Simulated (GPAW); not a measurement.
# Pt (P6_3/mmc) in GPAW: a series of runs

The runs below take Pt through relaxation of cell and atoms, with PBEsol.

Everything below comes from runs of GPAW 26.7.0. Logs are shortened: lines on timing, memory, paths and dates and some standing lists are left out, and cuts for length are marked. The log counts tension as positive stress, the text compression.

### 1 The structure

Symmetry: P6_3/mmc, No. 194, hexagonal system. Conventional cell: a = 2.761 Å, b = 2.761 Å, c = 4.792 Å, α = 90.00°, β = 90.00°, γ = 120.00°. Around Pt (site symmetry -6m2) lie 12 Pt at 2.76 to 2.88 Å.

This isn't the form of Pt at room conditions, which is fcc.

### 2 Relaxation of cell and atoms, PBEsol

Input file run.py:

```python
from ase import Atoms
from ase.filters import FrechetCellFilter
from ase.io import write
from ase.optimize import BFGS
from gpaw import GPAW, PW, setup_paths

setup_paths.insert(0, '.')

atoms = Atoms(['Pt', 'Pt'],
              cell=[[2.7606656158, 0.0, 0.0],
                    [-1.3803328079, 2.3908065546, 0.0],
                    [0.0, 0.0, 4.792134]],
              scaled_positions=[[0.3333333333, 0.6666666667, 0.25],
                                [0.6666666667, 0.3333333333, 0.75]],
              pbc=True)

calc = GPAW(mode=PW(600),
            xc='PBEsol',
            kpts={'size': (8, 8, 4), 'gamma': True},
            occupations={'name': 'fermi-dirac', 'width': 0.05},
            nbands=29,
            convergence={'density': 1e-05, 'forces': 0.0001},
            maxiter=150,
            txt='gpaw.txt')
atoms.calc = calc
opt = BFGS(FrechetCellFilter(atoms), trajectory='relax.traj', logfile='-')
done = opt.run(fmax=0.02, steps=60)
calc.write('gs.gpw')
write('result.traj', atoms)
print('Converged:', done)
print('Cell:', atoms.cell.cellpar().round(4))
print('Volume:', round(atoms.get_volume(), 4))
print(atoms.get_scaled_positions().round(5))
```

Potentials or basis: PAW data sets generated in the run's folder for this functional, pw.

Started as:

```
gpaw-setup -f PBEsol Pt
OMP_NUM_THREADS=1 python run.py
```

gpaw.txt:

```text
__  _  _
 | _ |_)|_||  |
 |__||  | ||/\| - 26.7.0

Input parameters:
  mode=PW(ecut=600.0),
  convergence={'density': 1e-05, 'forces': 0.0001},
  kpts=MonkhorstPack(size=(8, 8, 4), gamma=True),
  maxiter=150,
  nbands=29,
  occupations=Occupations(name='fermi-dirac', width=0.05),
  xc=XC(name='PBEsol')

Diagonalizing LCAO Hamiltonian
Converting LCAO to pw mode

          Pt

        Pt

Atoms  # Å, Bohr magnetons
|   | symbol |         x |        y |        z |    initial magnetic moments |
|---|--------|-----------|----------|----------|-----------------------------|
| 0 |     Pt | -0.000000 | 1.593871 | 1.198033 | ( 0.0000,  0.0000,  0.0000) |
| 1 |     Pt |  1.380333 | 0.796936 | 3.594100 | ( 0.0000,  0.0000,  0.0000) |

Unit cell  # Å
| periodic |         x |        y |        z |  lengths |     angles |
|----------|-----------|----------|----------|----------|------------|
|      yes |  2.760666 | 0.000000 | 0.000000 | 2.760666 |  90.000000 |
|      yes | -1.380333 | 2.390807 | 0.000000 | 2.760666 |  90.000000 |
|      yes |  0.000000 | 0.000000 | 4.792134 | 4.792134 | 120.000000 |

Number of symmetries: 12
Symmetry operations  # r_c * U_cc + t_c -> r_c
|    | kind |            matrix            |
|----|------|------------------------------|
|  0 |  σ   |  1, 1, 0,  0,-1, 0,  0, 0, 1 |
|  1 |  S6  |  1, 1, 0, -1, 0, 0,  0, 0,-1 |
|  2 |  E   |  1, 0, 0,  0, 1, 0,  0, 0, 1 |
|  3 |  C2  |  1, 0, 0, -1,-1, 0,  0, 0,-1 |
|  4 |  C2  |  0, 1, 0,  1, 0, 0,  0, 0,-1 |
|  5 |  C3  |  0, 1, 0, -1,-1, 0,  0, 0, 1 |
|  6 |  S6  |  0,-1, 0,  1, 1, 0,  0, 0,-1 |
|  7 |  σ   |  0,-1, 0, -1, 0, 0,  0, 0, 1 |
|  8 |  σ   | -1, 0, 0,  1, 1, 0,  0, 0, 1 |
|  9 |  i   | -1, 0, 0,  0,-1, 0,  0, 0,-1 |
| 10 |  C3  | -1,-1, 0,  1, 0, 0,  0, 0, 1 |
| 11 |  C2  | -1,-1, 0,  0, 1, 0,  0, 0,-1 |
[... 148 lines left out ...]
|         10 |         7.623 |     2.000 |
|         11 |         7.985 |     2.000 |
|         12 |         7.985 |     2.000 |
|         13 |         9.223 |     2.000 |
|         14 |         9.223 |     2.000 |
|         15 |        10.266 |     2.000 |
[... 8 lines left out ...]
|         24 |        33.917 |     0.000 |
|         25 |        33.917 |     0.000 |
|        ... |               |           |
|         28 |        35.777 |     0.000 |

No gap
No difference between direct/indirect transitions

Stress tensor  # eV/Ang^3
|         x |         y |        z |
|-----------|-----------|----------|
|  0.059628 | -0.000000 | 0.000000 |
| -0.000000 |  0.059628 | 0.000000 |
|  0.000000 |  0.000000 | 0.078327 |

Forces  # eV/Ang
|        x |        y |        z |
|----------|----------|----------|
|  0.00000 |  0.00000 |  0.00000 |  # Pt   0
| -0.00000 | -0.00000 | -0.00000 |  # Pt   1

Interpolating wave functions to new cell

          Pt

        Pt

Atoms  # Å, Bohr magnetons
|   | symbol |         x |        y |        z |    initial magnetic moments |
|---|--------|-----------|----------|----------|-----------------------------|
| 0 |     Pt | -0.000000 | 1.583171 | 1.187480 | ( 0.0000,  0.0000,  0.0000) |
| 1 |     Pt |  1.371067 | 0.791586 | 3.562440 | ( 0.0000,  0.0000,  0.0000) |
[... 171 lines left out ...]
|         10 |         7.928 |     2.000 |
|         11 |         8.309 |     2.000 |
|         12 |         8.309 |     2.000 |
|         13 |         9.568 |     2.000 |
|         14 |         9.568 |     2.000 |
|         15 |        10.610 |     2.000 |
[... 8 lines left out ...]
|         24 |        34.459 |     0.000 |
|         25 |        34.459 |     0.000 |
|        ... |               |           |
|         28 |        36.500 |     0.000 |

No gap
No difference between direct/indirect transitions

Stress tensor  # eV/Ang^3
|        x |         y |         z |
|----------|-----------|-----------|
| 0.026118 |  0.000000 |  0.000000 |
| 0.000000 |  0.026118 | -0.000000 |
| 0.000000 | -0.000000 |  0.048806 |

Forces  # eV/Ang
|        x |        y |        z |
|----------|----------|----------|
| -0.00000 | -0.00000 | -0.00005 |  # Pt   0
|  0.00000 |  0.00000 |  0.00005 |  # Pt   1

Interpolating wave functions to new cell

          Pt

        Pt

Atoms  # Å, Bohr magnetons
|   | symbol |         x |        y |        z |    initial magnetic moments |
|---|--------|-----------|----------|----------|-----------------------------|
| 0 |     Pt | -0.000000 | 1.573473 | 1.174071 | ( 0.0000,  0.0000,  0.0000) |
| 1 |     Pt |  1.362667 | 0.786736 | 3.522218 | ( 0.0000,  0.0000,  0.0000) |
[... 171 lines left out ...]
|         10 |         8.261 |     2.000 |
|         11 |         8.666 |     2.000 |
|         12 |         8.666 |     2.000 |
|         13 |         9.919 |     2.000 |
|         14 |         9.919 |     2.000 |
|         15 |        11.009 |     2.000 |
[... 8 lines left out ...]
|         24 |        35.027 |     0.000 |
|         25 |        35.027 |     0.000 |
|        ... |               |           |
|         28 |        37.244 |     0.000 |

No gap
No difference between direct/indirect transitions

Stress tensor  # eV/Ang^3
|         x |         y |        z |
|-----------|-----------|----------|
| -0.012082 | -0.000000 | 0.000000 |
| -0.000000 | -0.012082 | 0.000000 |
|  0.000000 |  0.000000 | 0.010599 |

Forces  # eV/Ang
|        x |        y |        z |
|----------|----------|----------|
| -0.00000 |  0.00000 | -0.00001 |  # Pt   0
|  0.00000 | -0.00000 |  0.00001 |  # Pt   1

Interpolating wave functions to new cell

          Pt

        Pt

Atoms  # Å, Bohr magnetons
|   | symbol |         x |        y |        z |    initial magnetic moments |
|---|--------|-----------|----------|----------|-----------------------------|
| 0 |     Pt | -0.000000 | 1.575144 | 1.172453 | ( 0.0000,  0.0000,  0.0000) |
| 1 |     Pt |  1.364114 | 0.787572 | 3.517366 | ( 0.0000,  0.0000,  0.0000) |

Unit cell  # Å
| periodic |         x |        y |         z |  lengths |     angles |
|----------|-----------|----------|-----------|----------|------------|
|      yes |  2.728229 | 0.000000 |  0.000000 | 2.728229 |  90.000000 |
|      yes | -1.364114 | 2.362715 | -0.000000 | 2.728229 |  90.000000 |
|      yes | -0.000000 | 0.000000 |  4.689819 | 4.689819 | 120.000000 |

Number of symmetries: 12
Symmetry operations  # r_c * U_cc + t_c -> r_c
|    | kind |            matrix            |
|----|------|------------------------------|
|  0 |  σ   |  1, 1, 0,  0,-1, 0,  0, 0, 1 |
|  1 |  S6  |  1, 1, 0, -1, 0, 0,  0, 0,-1 |
|  2 |  E   |  1, 0, 0,  0, 1, 0,  0, 0, 1 |
|  3 |  C2  |  1, 0, 0, -1,-1, 0,  0, 0,-1 |
|  4 |  C2  |  0, 1, 0,  1, 0, 0,  0, 0,-1 |
|  5 |  C3  |  0, 1, 0, -1,-1, 0,  0, 0, 1 |
|  6 |  S6  |  0,-1, 0,  1, 1, 0,  0, 0,-1 |
|  7 |  σ   |  0,-1, 0, -1, 0, 0,  0, 0, 1 |
|  8 |  σ   | -1, 0, 0,  1, 1, 0,  0, 0, 1 |
|  9 |  i   | -1, 0, 0,  0,-1, 0,  0, 0,-1 |
| 10 |  C3  | -1,-1, 0,  1, 0, 0,  0, 0, 1 |
| 11 |  C2  | -1,-1, 0,  0, 1, 0,  0, 0,-1 |
[... 146 lines left out ...]
|         10 |         8.253 |     2.000 |
|         11 |         8.662 |     2.000 |
|         12 |         8.662 |     2.000 |
|         13 |         9.889 |     2.000 |
|         14 |         9.889 |     2.000 |
|         15 |        11.015 |     2.000 |
[... 8 lines left out ...]
|         24 |        34.994 |     0.000 |
|         25 |        34.994 |     0.000 |
|        ... |               |           |
|         28 |        37.189 |     0.000 |

No gap
No difference between direct/indirect transitions

Stress tensor  # eV/Ang^3
|         x |         y |         z |
|-----------|-----------|-----------|
| -0.009158 |  0.000000 |  0.000000 |
|  0.000000 | -0.009158 | -0.000000 |
|  0.000000 | -0.000000 |  0.009898 |

Forces  # eV/Ang
|        x |        y |        z |
|----------|----------|----------|
|  0.00000 | -0.00000 |  0.00000 |  # Pt   0
| -0.00000 |  0.00000 | -0.00000 |  # Pt   1

Interpolating wave functions to new cell

          Pt

        Pt

Atoms  # Å, Bohr magnetons
|   | symbol |         x |        y |        z |    initial magnetic moments |
|---|--------|-----------|----------|----------|-----------------------------|
| 0 |     Pt | -0.000000 | 1.582457 | 1.162202 | ( 0.0000,  0.0000,  0.0000) |
| 1 |     Pt |  1.370448 | 0.791228 | 3.486610 | ( 0.0000,  0.0000,  0.0000) |
[... 134 lines left out ...]
SCF iterations
|iter     | |      energy | eigst |  dens |force |
|---------|-|-------------|-------|-------|------|
|iter:   1| |  -14.440821 | -1.47 |       |      |
|iter:   2| |  -14.440027 | -4.65 | -2.29 |      |
|iter:   3| |  -14.434972c| -3.98 | -2.32 |      |
|iter:   4| |  -14.434891c| -5.73 | -2.89 |      |
|iter:   5| |  -14.434900c| -6.80 | -3.46 |      |
|iter:   6| |  -14.434900c| -8.22c| -4.50 |      |
|iter:   7| |  -14.434900c| -7.97c| -4.95 |      |
|iter:   8| |  -14.434900c| -8.70c| -5.76c|      |
|iter:   9| |  -14.434900c| -9.45c| -6.25c|-3.84 |
|iter:  10| |  -14.434900c|-10.04c| -6.72c|-4.75c|

Converged in 10 steps
Energy contributions relative to reference atoms: (reference = -1000471.182002)

Energy contributions:
  Kinetic:         -15.027499
  Coulomb:          11.423054
  Zero:             -1.157027
  External:          0.000000
  Xc:               -9.657032
  Entropy:          -0.032793
  Spinorbit:         0.000000
  ----------------------------
  Free energy:     -14.451296
  Extrapolated:    -14.434900

dipole moment: (0.000001, 0.000001, 0.000002)  # |e|*Ang

Fermi level: 11.849
Eigenvalues  # (at kpt = [0.000, 0.000, 0.000])
| band index |      eig [eV] | occ [0-2] |
|------------|---------------|-----------|
|          0 |       -41.013 |     2.000 |
|        ... |               |           |
|         10 |         8.256 |     2.000 |
|         11 |         8.688 |     2.000 |
|         12 |         8.688 |     2.000 |
|         13 |         9.785 |     2.000 |
|         14 |         9.785 |     2.000 |
|         15 |        11.111 |     2.000 |
[... 8 lines left out ...]
|         24 |        34.909 |     0.000 |
|         25 |        34.909 |     0.000 |
|        ... |               |           |
|         28 |        37.010 |     0.000 |

No gap
No difference between direct/indirect transitions

Stress tensor  # eV/Ang^3
|         x |         y |         z |
|-----------|-----------|-----------|
| -0.000324 | -0.000000 |  0.000000 |
|  0.000000 | -0.000324 | -0.000000 |
|  0.000000 | -0.000000 |  0.000067 |

Forces  # eV/Ang
|        x |        y |        z |
|----------|----------|----------|
| -0.00000 |  0.00000 |  0.00002 |  # Pt   0
| -0.00000 | -0.00000 | -0.00002 |  # Pt   1

# Writing to gs.gpw (mode='')
```

Wall time 35 s (1 thread of AMD EPYC 9R45 (Zen 5), shared host); peak memory 0.23 GiB.

What came out:

- Free energy: -14.4513 eV
- Relaxed volume: 15.12 Å³/atom
- Relaxed cell: a = 2.741 Å, b = 2.741 Å, c = 4.649 Å, α = 90.00°, β = 90.00°, γ = 120.00°
- Space group after relaxing (to 0.05 Å): P6_3/mmc (No. 194)
- Energy gained by relaxing: 26.6 meV/atom
- Ionic steps: 5
- Pressure after relaxing: 0.0 GPa
- Band gap on the k mesh: none (metal or under the smearing width)

The path:
| step | energy change (eV) | largest force (eV/Å) | pressure (GPa) | volume (Å³) |
| --- | --- | --- | --- | --- |
| 1 | 0.0000 | 0.0000 | -10.55 | 31.63 |
| 2 | -0.0362 | 0.0000 | -5.40 | 30.93 |
| 3 | -0.0499 | 0.0000 | 0.72 | 30.21 |
| 4 | -0.0509 | 0.0000 | 0.45 | 30.23 |
| 5 | -0.0533 | 0.0000 | 0.03 | 30.25 |

Final structure:
```xyz
2
Lattice="2.7409 0.0000 0.0000 -1.3704 2.3737 0.0000 0.0000 0.0000 4.6488" Properties=species:S:1:pos:R:3 pbc="T T T"
Pt    0.0000    1.5825    1.1622
Pt    1.3704    0.7912    3.4866
```

Caveat: the real-space grid changes only in steps as the cell moves. The run has no spin-orbit coupling, so splittings on Pt are missing.

(Continued in part 2 of 2.)
